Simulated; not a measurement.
# Be2B: further runs on the relaxed cell

Aim: for Be2B, compute bands, density of states and charges, see how the gap depends on the functional and relax it again with other functionals.

Program: an electronic-structure code. Level of theory: DFT PBE, scalar-relativistic, plane waves, PAW. These are calculated values, not measurements.

3 further runs of the same task are left out: 1 that didn't finish, 2 set aside as unsound or not needed.

## Step 1: The system as given

Symmetry: Fm-3m, No. 225, cubic system. The conventional cell has a = 4.569 Å, b = 4.569 Å, c = 4.569 Å, α = 90.00°, β = 90.00°, γ = 90.00°. Be (site symmetry -43m) has 4 B at 1.98 Å as nearest neighbours. B (site symmetry m-3m) is surrounded by 8 Be at 1.98 Å.

Coordinates:

```
Be B
1.0
     0.00000    2.28451    2.28451
     2.28451    0.00000    2.28451
     2.28451    2.28451    0.00000
Be B
2 1
Direct
  0.25000 0.25000 0.25000
  0.75000 0.75000 0.75000
  0.00000 0.00000 0.00000
```

This cell was relaxed beforehand with the same method: volume 7.95 Å³/atom, gap on the mesh none (metal).

## Step 2: Electronic structure at the relaxed geometry

Contents of input.yaml:

```yaml
crystal:
  lattice:
    - [0.0, 2.284511976, 2.284511976]
    - [2.284511976, 0.0, 2.284511976]
    - [2.284511976, 2.284511976, 0.0]
  atoms:
    - { symbol: Be, position: [0.25, 0.25, 0.25] }
    - { symbol: Be, position: [0.75, 0.75, 0.75] }
    - { symbol: B, position: [0.0, 0.0, 0.0] }
basis:
  ecutwfc: 420
kpoints:
  mp_grid: { grid: [16, 16, 16] }
  band_path:
    path:
      - [[0.0, 0.0, 0.0], [0.5, 0.0, 0.5], [0.625, 0.25, 0.625]]
      - [[0.375, 0.375, 0.75], [0.0, 0.0, 0.0], [0.5, 0.5, 0.5], [0.5, 0.25, 0.75], [0.5, 0.0, 0.5]]
    npoints: 14
hamiltonian:
  xc: pbe
scf:
  occupations: { method: gaussian, width: 0.1 }
  n_extra_bands: 7
output:
  forces: true
  stress: true
  eigenvalues: true
  populations: true
  dos: { projected: true, de: 0.02, nscf_kmesh: { grid: [24, 24, 24] } }
  bader: true
  write_density: true
  write_potential: true
  elf: true
  volumetric_format: npy
```

Started as:

```bash
> dft run input.yaml --threads 1 --pin off --max-ram 2560MiB --backend cpu --events-out ev --progress --plain --runs-dir out
```

What it wrote:

```text
Warning: RAYON_NUM_THREADS=1 ignored (pool sized by the plan → 1); use --threads N
scf.n_extra_bands = 7 over 4 filled bands (N_el = 7.0): the run solves 11 bands
Engine: dft, aarch64-unknown-linux-gnu
Pseudopotentials: kind: paw
Pseudopotential: Be, paw, valence charge 2, recommended cutoff 420 eV (normal), Be.paw
Pseudopotential: B, paw, valence charge 3, recommended cutoff 420 eV (normal), B.paw
Functional definition: PBE
  parameter kappa = 0.804
  parameter beta = 0.06672455060314922
  exchange = pbe_x(kappa = kappa, mu = beta*pi^2/3)
  correlation = pbe_c(beta = beta)
Crystal: 3 atoms, lattice volume = 23.846 Å³
Basis set: ecut = 420 eV, 459 PW (Γ), exchange–correlation on 48×48×48 points (8 copies of the dense FFT grid, shifted against one another)
Bands: 11, of which v1, the nominal top of the filled ones, is band 4 counted from 1 (3 counted from 0)
Symmetry: 48 space group operations
Space group: Fm-3m (ITA 225), of the structure as read, at distance tolerance 2.9e-5 Å
k-points: 145 of 4096
Non-local potential: Be, projectors of the file, l = 0: 2, l = 1: 2, l = 2: 1
Non-local potential: B, projectors of the file, l = 0: 2, l = 1: 2, l = 2: 1
PAW form: soft (Blöchl's): semilocal exchange-correlation on the pseudo side does not see the compensation charge
PAW one-centre angular grid: Be, 110 points (default); XC on 64 Gauss nodes
PAW one-centre angular grid: B, 110 points (default); XC on 64 Gauss nodes
Initial density: superposition of atomic densities (neutral atoms: chi_scale 0, normalization atom), corrected by the library's trained network
Initial wavefunctions: pseudopotential atomic-orbital guess
Functional: x = pbe(κ = 0.804, μ = 0.2195149727645171), c = pbe(β = 0.06672455060314922)
SCF iter   1: F=—  HF=-341.320123 eV  |F-HF|=—  |Δ(HF+E_count)|=         —  Δρ=2.45e-3  dr2=1.89e-3  ethr=1.77e-3  ⟨swp⟩=5.1  Hψ=10717  notcnv=0  defer=13
preconditioner: auto → none  [metal: Δε(μ)=0.054 eV  Ē_g=14.869 eV  σ=0.100 eV  W_gap=0.30  n_scr=0 (ndim 8)  ℏωp=20.1 eV  f_vac=0.000  D(μ)=0.80/eV (n_scr^D=8)]
SCF iter   2: F=—  HF=-341.319587 eV  |F-HF|=—  |Δ(HF+E_count)|=   5.36e-4  Δρ=4.21e-4  dr2=3.15e-5  ethr=2.71e-5  ⟨swp⟩=1.1  Hψ=2792  notcnv=0  defer=14
SCF iter   3: F=—  HF=-341.319582 eV  |F-HF|=—  |Δ(HF+E_count)|=   5.16e-6  Δρ=1.67e-4  dr2=3.76e-6  ethr=4.50e-7  ⟨swp⟩=1.6  Hψ=1408  notcnv=0  defer=14
iter 4 did not close the SCF: its close was put off for the readings that it lacked (scf_convergence_deferred on its scf_iter line)
SCF iter   4: F=-341.319582 eV  HF=-341.319582 eV  |F-HF|=6.64e-9  |Δ(HF+E_count)|=   1.18e-7  Δρ=7.58e-6  dr2=4.37e-9  ethr=5.37e-8  ⟨swp⟩=2.0  Hψ=1724  notcnv=0  defer=14
iter 5 did not close the SCF: its close was put off for the readings that it lacked (scf_convergence_deferred on its scf_iter line)
SCF iter   5: F=-341.319582 eV  HF=-341.319582 eV  |F-HF|=5.54e-11  |Δ(HF+E_count)|=   7.15e-9  Δρ=4.88e-7  dr2=3.37e-11  ethr=6.25e-11  ⟨swp⟩=2.5  Hψ=1748  notcnv=0  defer=14
SCF iter   6: F=-341.319582 eV  HF=-341.319582 eV  |F-HF|=2.67e-12  |Δ(HF+E_count)|=  6.02e-11  Δρ=9.61e-8  dr2=1.30e-12  ethr=1.00e-12  ⟨swp⟩=6.3  Hψ=7451  notcnv=0
SCF 1 converged in 6 iterations: F = -341.319582 eV  dr2 = 1.30e-12
NSCF: frozen V_eff on 86 k-points
NSCF: frozen V_eff on 413 k-points
SCF converged after 6 iterations
Free energy (F): -341.319582 eV
Harris-Foulkes:  -341.319582 eV  (|F-HF|=2.67e-12)
Internal energy: -341.315557 eV  (E = F + TS)
E sigma→0 (E₀):  -341.317569 eV
Entropy (-TS):   -0.004025 eV (-1.342 meV/atom)
Fermi energy:    6.873208 eV
--- Per-component energies (eV) ---
  E_band       = 17.447735
  E_kinetic    = 89.630103
  E_local      = -23.591015  (includes V_loc(G=0)·N_el)
  E_nonlocal   = 21.121254
  E_hartree    = 7.610564
  E_xc         = -71.364264
  E_vxc        = -79.328802  (∫ρ·V_xc dr)
  E_paw        = -197.835022  (= ΣΔE_a)
  E_vpaw       = -5.604928  (= ΣTr[D̂ρ^β])
  E_aug_tail   = -0.000003  (compensation charges beyond the density's cutoff)
  E_ewald      = -166.887174
  E_smearing   = -0.004025  (= −TS)
  E_closure    = 0.000000  (closes the sum)
  Σ components = -341.319582   (vs F -341.319582, Δ=0.00e0)
--- Forces (eV/Å), atoms counted from 1 ---
  atom   1  Be    -0.00000000     0.00000000     0.00000000
  atom   2  Be     0.00000000    -0.00000000     0.00000000
  atom   3  B     -0.00000000     0.00000000     0.00000000
  max |Σ_I F_I| component: 2.08e-17 eV/Å
--- Stress (GPa, compression-positive) ---
        0.000177      -0.000000      -0.000000
        0.000000       0.000177      -0.000000
        0.000000      -0.000000       0.000177
  P = ⅓ Tr σ = 0.0002 GPa (0.002 kbar)
--- Band table (eV; the first three rows and the last of 145) ---
  k-point 0: bands = ["-4.4784", "9.6730", "9.6730", "9.6730", "11.3772", "11.3772", "11.3772", "17.7533", "19.6018", "19.6018", "19.6018"]
  k-point 1: bands = ["-4.4167", "8.8217", "9.4250", "9.4250", "11.6742", "11.6742", "12.0981", "17.7028", "19.1544", "19.1544", "19.8729"]
  k-point 2: bands = ["-4.2318", "7.4154", "8.9563", "8.9563", "12.2462", "12.2462", "13.1206", "17.6250", "18.4374", "18.4374", "20.5690"]
  k-point 144: bands = ["0.3127", "2.7689", "2.9867", "2.9867", "14.4780", "16.0465", "16.0465", "16.8793", "22.8699", "23.0452", "23.0452"]
--- Löwdin populations: 3 sites ---
  site symbol       q [e]
     0     Be      0.5477
     1     Be      0.5477
     2      B      5.3334
  spilling = 0.081608 (of n_electrons = 7.000000)
--- Bader charges: 3 sites ---
  site symbol  charge [e]  shift [e]
     0     Be      1.5395     0.0000
     1     Be      1.5395     0.0000
     2      B     -3.0791     0.0000
  estimated error of the sums over rays = 2.2e-4 e
```

Wall time 28 s (1 thread of Arm Neoverse V1, shared host); peak memory 0.31 GiB.

Per atom:

```
atom  Löwdin electrons  Bader charge (e)  Bader volume (Å³)
 Be1              0.55             +1.54                2.1
 Be2              0.55             +1.54                2.1
  B3              5.33             -3.08               19.6
```

The Löwdin counts miss 0.57 of the 7 electrons, which the atomic orbitals do not span, so they are no charges.

bands.tsv at the labelled points (eV, zero at the Fermi level; the bands nearest the Fermi level):

| point | band 1 | band 2 | band 3 | band 4 | band 5 | band 6 | band 7 |
| --- | --- | --- | --- | --- | --- | --- | --- |
| Γ | -11.35 | 2.80 | 2.80 | 2.80 | 4.50 | 4.50 | 4.50 |
| X | -7.12 | -4.82 | -2.50 | -2.50 | 3.47 | 5.34 | 15.03 |
| U | -6.83 | -4.72 | -4.32 | -1.76 | 4.77 | 8.49 | 11.83 |
| K | -6.83 | -4.72 | -4.32 | -1.76 | 4.77 | 8.49 | 11.83 |
| Γ | -11.35 | 2.80 | 2.80 | 2.80 | 4.50 | 4.50 | 4.50 |
| L | -8.02 | -6.56 | 0.59 | 0.59 | 5.38 | 5.38 | 8.81 |
| W | -6.56 | -4.10 | -3.89 | -3.89 | 7.61 | 9.17 | 9.17 |
| X | -7.12 | -4.82 | -2.50 | -2.50 | 3.47 | 5.34 | 15.03 |

Counts of states by energy window (eV from the Fermi level), total and by projection:

```csv
from,to,total,Be 2s,B 2s,B 2p
-8,-7,0.66,0.13,0.44,0.06
-7,-6,0.26,0.03,0.15,0.07
-6,-5,0.43,0.07,0.04,0.29
-5,-4,0.75,0.11,0.10,0.50
-4,-3,0.79,0.10,0.08,0.55
-3,-2,1.08,0.08,0.07,0.81
-2,-1,1.03,0.05,0.05,0.80
-1,0,0.85,0.02,0.03,0.67
0,1,0.62,0.01,0.02,0.51
1,2,0.29,0.00,0.01,0.24
2,3,0.09,0.00,0.00,0.08
3,4,0.03,0.00,0.00,0.00
4,5,0.30,0.05,0.02,0.01
5,6,1.41,0.29,0.03,0.04
```

Below -8 eV lie 1 or so more states.

Axes a, b and c in the maps are those of this run's conventional cell (a, b, c = 4.569, 4.569, 4.569 Å).

Density in a lattice plane of the grid's cell (edges 4.57 and 4.57 Å, at 0.250 of the third edge), which holds Be.

Values in e/Å³, 12 rows by 12 columns:
```
0.27 0.27 0.27 0.27 0.27 0.27 0.27 0.27 0.27 0.27 0.27 0.27
0.27 0.27 0.24 0.18 0.24 0.27 0.27 0.27 0.24 0.18 0.24 0.27
0.27 0.27 0.18 0.06 0.18 0.27 0.27 0.27 0.18 0.06 0.18 0.27
0.27 0.27 0.24 0.18 0.24 0.27 0.27 0.27 0.24 0.18 0.24 0.27
0.27 0.27 0.27 0.27 0.27 0.27 0.27 0.27 0.27 0.27 0.27 0.27
0.27 0.27 0.27 0.27 0.27 0.27 0.27 0.27 0.27 0.27 0.27 0.27
0.27 0.27 0.27 0.27 0.27 0.27 0.27 0.27 0.27 0.27 0.27 0.27
0.27 0.27 0.24 0.18 0.24 0.27 0.27 0.27 0.24 0.18 0.24 0.27
0.27 0.27 0.18 0.06 0.18 0.27 0.27 0.27 0.18 0.06 0.18 0.27
0.27 0.27 0.24 0.18 0.24 0.27 0.27 0.27 0.24 0.18 0.24 0.27
0.27 0.27 0.27 0.27 0.27 0.27 0.27 0.27 0.27 0.27 0.27 0.27
0.27 0.27 0.27 0.27 0.27 0.27 0.27 0.27 0.27 0.27 0.27 0.27
```
Columns run along the first of these edges and rows up along the second, over one cell in 12 and 12 even steps from the bottom left corner. Atoms in the plane (fractional): Be at (0.25, 0.25), Be at (0.75, 0.75), Be at (0.25, 0.75), Be at (0.75, 0.25).

ELF in the same plane.

Ten even steps from '0' (0.00) to '9' (0.62):
```
999998889999999998889999
999875557899999875557899
998631113689998631113689
997410001479997400001479
986200000268986200000268
997410000479997410001479
998631113689998631113689
999875557899999875557899
999998889999999998889999
999999999999999999999999
999998889999999998889999
999875557899999875557899
998631113689998631113689
997400001479997410001479
986200000268986200000268
997410001479997410000479
998631113689998631113689
999875557899999875557899
999998889999999998889999
999999999999999999999999
```
Columns run along the first of these edges and rows up along the second, over one cell in 24 and 20 even steps from the bottom left corner. Atoms in the plane (fractional): Be at (0.25, 0.25), Be at (0.75, 0.75), Be at (0.25, 0.75), Be at (0.75, 0.25).

Both are smooth fields of the valence electrons: close to the nuclei they are not physical.

Outside the cores ELF peaks at 0.80 on the Be–B line, 1.0 Å from Be.

## Step 3: Changing settings: mp_grid.shift [0.5, 0.5, 0.5], n_extra_bands 32, scf.algorithm density_mixing

Contents of input.yaml:

```yaml
crystal:
  lattice:
    - [0.0, 2.284511976, 2.284511976]
    - [2.284511976, 0.0, 2.284511976]
    - [2.284511976, 2.284511976, 0.0]
  atoms:
    - { symbol: Be, position: [0.25, 0.25, 0.25] }
    - { symbol: Be, position: [0.75, 0.75, 0.75] }
    - { symbol: B, position: [0.0, 0.0, 0.0] }
basis:
  ecutwfc: 420
kpoints:
  mp_grid: { grid: [16, 16, 16], shift: [0.5, 0.5, 0.5] }
hamiltonian:
  xc: pbe
scf:
  occupations: { method: gaussian, width: 0.1 }
  n_extra_bands: 32
  algorithm: density_mixing
output:
  forces: true
  eigenvalues: true
  stress: true
```

Started as:

```bash
> dft run input.yaml --threads 1 --pin off --max-ram 2560MiB --backend cpu --events-out ev --progress --plain --runs-dir out
```

What it wrote, cut to the lines that bear on the results:

```text
Warning: crystal.symmetry: narrowed to the stabiliser of the k-point mesh — unitary ops 48 → 12; excluded 36 operations that carry a point of the 16×16×16 mesh (shift [0.5, 0.5, 0.5]) off the mesh (the run samples exactly the mesh kpoints.mp_grid names, as under crystal.symmetry.detect: [...]
Warning: RAYON_NUM_THREADS=1 ignored (pool sized by the plan → 1); use --threads N
scf.n_extra_bands = 32 over 4 filled bands (N_el = 7.0): the run solves 36 bands
[...]
[... 2 set-up lines as earlier in the session ...]
[...]
SCF converged after 6 iterations
Free energy (F): -341.320476 eV
[...]
E sigma→0 (E₀):  -341.318783 eV
Entropy (-TS):   -0.003387 eV (-1.129 meV/atom)
Fermi energy:    6.869821 eV
[...]
--- Forces (eV/Å), atoms counted from 1 ---
  atom   1  Be     0.00769072     0.00769072     0.00769072
  atom   2  Be    -0.00769072    -0.00769072    -0.00769072
  atom   3  B     -0.00000000     0.00000000     0.00000000
[...]
--- Stress (GPa, compression-positive) ---
       -0.011516      -0.024465      -0.024465
       -0.024465      -0.011516      -0.024465
       -0.024465      -0.024465      -0.011516
  P = ⅓ Tr σ = -0.0115 GPa (-0.115 kbar)
--- Band table (eV; the first three rows and the last of 408) ---
[...]
```

It took 12 s on 1 thread of Arm Neoverse V1, shared host; peak memory 0.51 GiB.

```
    run     ending  energy change  pressure (GPa)  gap (eV)  force (eV/Å)  cycles  time
 step 2  converged              0             0.0      0.00          0.00       6  28 s
variant  converged  -0.3 meV/atom             0.0      0.00          0.01       6  12 s
```

Changing the k-point mesh, band count and solver leaves the energy as it was (-0.3 meV/atom).

## Step 4: Level of theory: r2SCAN

input.yaml, as its differences from that of step 2:

```diff
@@ -10,3 +10,3 @@
 basis:
-  ecutwfc: 420
+  ecutwfc: 500
 kpoints:
@@ -19,3 +19,3 @@
 hamiltonian:
-  xc: pbe
+  xc: r2scan
 scf:
```

Started as:

```bash
> dft run input.yaml --threads 1 --pin off --max-ram 2560MiB --backend cpu --events-out ev --progress --plain --runs-dir out
```

What it wrote, cut to the lines that bear on the results:

```text
Warning: RAYON_NUM_THREADS=1 ignored (pool sized by the plan → 1); use --threads N
scf.n_extra_bands = 7 over 4 filled bands (N_el = 7.0): the run solves 11 bands
[...]
[... 1 set-up line as earlier in the session ...]
Pseudopotential: Be, paw, valence charge 2, recommended cutoff 500 eV (meta_gga), Be.paw
Pseudopotential: B, paw, valence charge 3, recommended cutoff 500 eV (meta_gga), B.paw
Functional definition: r2SCAN
[...]
Crystal: 3 atoms, lattice volume = 23.846 Å³
[...]
  k-point 0: bands = ["-5.2913", "9.8380", "9.8380", "9.8380", "11.7424", "11.7424", "11.7424", "18.5855", "20.6165", "20.6165", "20.6165"]
[...]
--- Löwdin populations: 3 sites ---
  site symbol       q [e]
     0     Be      0.5485
     1     Be      0.5485
     2      B      5.3448
  spilling = 0.079746 (of n_electrons = 7.000000)
--- Bader charges: 3 sites ---
  site symbol  charge [e]  shift [e]
     0     Be      1.5981     0.0001
     1     Be      1.5981     0.0001
     2      B     -3.1962     0.0003
  estimated error of the sums over rays = 1.4e-4 e
```

Wall time 32 s (1 thread of Arm Neoverse V1, shared host); peak memory 0.38 GiB.

Per atom:

```
atom  Löwdin electrons  Bader charge (e)  Bader volume (Å³)
 Be1              0.55             +1.60                1.9
 Be2              0.55             +1.60                1.9
  B3              5.34             -3.20               20.0
```

The Löwdin counts miss 0.56 of the 7 electrons, which the atomic orbitals do not span, so they are no charges.

From bands.tsv, the levels nearest the Fermi level at the path's corners, in eV from the Fermi level:

| point | band 1 | band 2 | band 3 | band 4 | band 5 | band 6 | band 7 |
| --- | --- | --- | --- | --- | --- | --- | --- |
| Γ | -12.17 | 2.96 | 2.96 | 2.96 | 4.87 | 4.87 | 4.87 |
| X | -7.64 | -5.20 | -2.64 | -2.64 | 3.74 | 5.61 | 16.19 |
| U | -7.37 | -4.98 | -4.65 | -1.86 | 5.08 | 9.05 | 12.70 |
| K | -7.37 | -4.98 | -4.65 | -1.86 | 5.08 | 9.05 | 12.70 |
| Γ | -12.17 | 2.96 | 2.96 | 2.96 | 4.87 | 4.87 | 4.87 |
| L | -8.66 | -6.96 | 0.63 | 0.63 | 5.76 | 5.76 | 9.33 |
| W | -7.09 | -4.29 | -4.18 | -4.18 | 8.18 | 9.78 | 9.78 |
| X | -7.64 | -5.20 | -2.64 | -2.64 | 3.74 | 5.61 | 16.19 |

States per cell in windows of 1 eV, from dos.tsv and pdos.tsv (zero at the Fermi level):

```csv
from,to,total,Be 2s,B 2s,B 2p
-8,-7,0.45,0.05,0.36,0.02
-7,-6,0.20,0.04,0.01,0.14
-6,-5,0.54,0.08,0.05,0.37
-5,-4,0.72,0.11,0.09,0.48
-4,-3,0.78,0.09,0.07,0.55
-3,-2,1.04,0.07,0.06,0.79
-2,-1,0.95,0.04,0.04,0.74
-1,0,0.79,0.02,0.03,0.63
0,1,0.60,0.01,0.02,0.49
1,2,0.29,0.00,0.01,0.24
2,3,0.11,0.00,0.00,0.10
3,4,0.01,0.00,0.00,0.00
4,5,0.14,0.01,0.01,0.00
5,6,1.02,0.24,0.03,0.02
```

A further 2 or so states lie below the table's range.

Axes a, b and c in the maps are those of this run's conventional cell (a, b, c = 4.569, 4.569, 4.569 Å).

Density in a lattice plane of the grid's cell (edges 4.57 and 4.57 Å, at 0.250 of the third edge), which holds Be.

Ten even steps from ' ' (0.05 e/Å³) to '@' (0.28 e/Å³):
```
@@@@@@@@@@@@@@@@@@@@@@@@@@@@@@@@@@@@@@@@@@@@@@@@
@@@@@@@@@@@@@@@@@@@@@@@@@@@@@@@@@@@@@@@@@@@@@@@@
@@@@@@@@%%##**##%%@@@@@@@@@@@@@@%%##**##%%@@@@@@
@@@@@@%%**--::--**%%@@@@@@@@@@%%**--::--**%%@@@@
@@@@@@%%++..  ..++%%@@@@@@@@@@%%++..  ..++%%@@@@
@@@@@@%%**--::--**%%@@@@@@@@@@%%**--::--**%%@@@@
@@@@@@@@%%##**##%%@@@@@@@@@@@@@@%%##**##%%@@@@@@
@@@@@@@@@@@@@@@@@@@@@@@@@@@@@@@@@@@@@@@@@@@@@@@@
@@@@@@@@@@@@@@@@@@@@@@@@@@@@@@@@@@@@@@@@@@@@@@@@
@@@@@@@@@@@@@@@@@@@@@@@@@@@@@@@@@@@@@@@@@@@@@@@@
@@@@@@@@@@@@@@@@@@@@@@@@@@@@@@@@@@@@@@@@@@@@@@@@
@@@@@@@@@@@@@@@@@@@@@@@@@@@@@@@@@@@@@@@@@@@@@@@@
@@@@@@@@%%##**##%%@@@@@@@@@@@@@@%%##**##%%@@@@@@
@@@@@@%%**--::--**%%@@@@@@@@@@%%**--::--**%%@@@@
@@@@@@%%++..  ..++%%@@@@@@@@@@%%++..  ..++%%@@@@
@@@@@@%%**--::--**%%@@@@@@@@@@%%**--::--**%%@@@@
@@@@@@@@%%##**##%%@@@@@@@@@@@@@@%%##**##%%@@@@@@
@@@@@@@@@@@@@@@@@@@@@@@@@@@@@@@@@@@@@@@@@@@@@@@@
@@@@@@@@@@@@@@@@@@@@@@@@@@@@@@@@@@@@@@@@@@@@@@@@
@@@@@@@@@@@@@@@@@@@@@@@@@@@@@@@@@@@@@@@@@@@@@@@@
```
Columns run along the first of these edges and rows up along the second, over one cell in 24 and 20 even steps from the bottom left corner. Atoms in the plane (fractional): Be at (0.25, 0.25), Be at (0.75, 0.75), Be at (0.25, 0.75), Be at (0.75, 0.25).

ELF in the same plane.

Ten even steps from ' ' (0.00) to '@' (0.63):
```
@@@@@@@@@@%%%%%%@@@@@@@@@@@@@@@@@@%%%%%%@@@@@@@@
@@@@@@%%##++++++##%%@@@@@@@@@@%%##++++++##%%@@@@
@@@@%%**--......--**%%@@@@@@%%**--......--**%%@@
@@%%##--          --##%%@@%%##--          --##%%
@@%%**::          ::**%%@@%%**::          ::**%%
@@%%##--          --##%%@@%%##--          --##%%
@@@@%%**--......--**%%@@@@@@%%**--......--**%%@@
@@@@@@%%##++++++##%%@@@@@@@@@@%%##++++++##%%@@@@
@@@@@@@@@@%%%%%%@@@@@@@@@@@@@@@@@@%%%%%%@@@@@@@@
@@@@@@@@@@@@@@@@@@@@@@@@@@@@@@@@@@@@@@@@@@@@@@@@
@@@@@@@@@@%%%%%%@@@@@@@@@@@@@@@@@@%%%%%%@@@@@@@@
@@@@@@%%##++++++##%%@@@@@@@@@@%%##++++++##%%@@@@
@@@@%%**--......--**%%@@@@@@%%**--......--**%%@@
@@%%##--          --##%%@@%%##--          --##%%
@@%%**::          ::**%%@@%%**::          ::**%%
@@%%##--          --##%%@@%%##--          --##%%
@@@@%%**--......--**%%@@@@@@%%**--......--**%%@@
@@@@@@%%##++++++##%%@@@@@@@@@@%%##++++++##%%@@@@
@@@@@@@@@@%%%%%%@@@@@@@@@@@@@@@@@@%%%%%%@@@@@@@@
@@@@@@@@@@@@@@@@@@@@@@@@@@@@@@@@@@@@@@@@@@@@@@@@
```
Columns run along the first of these edges and rows up along the second, over one cell in 24 and 20 even steps from the bottom left corner. Atoms in the plane (fractional): Be at (0.25, 0.25), Be at (0.75, 0.75), Be at (0.25, 0.75), Be at (0.75, 0.25).

Both are smooth fields of the valence electrons: close to the nuclei they are not physical.

The highest ELF values outside the cores: 0.80 on the Be–B line, 1.0 Å from Be.

(Part 1 of 3 ends here.)
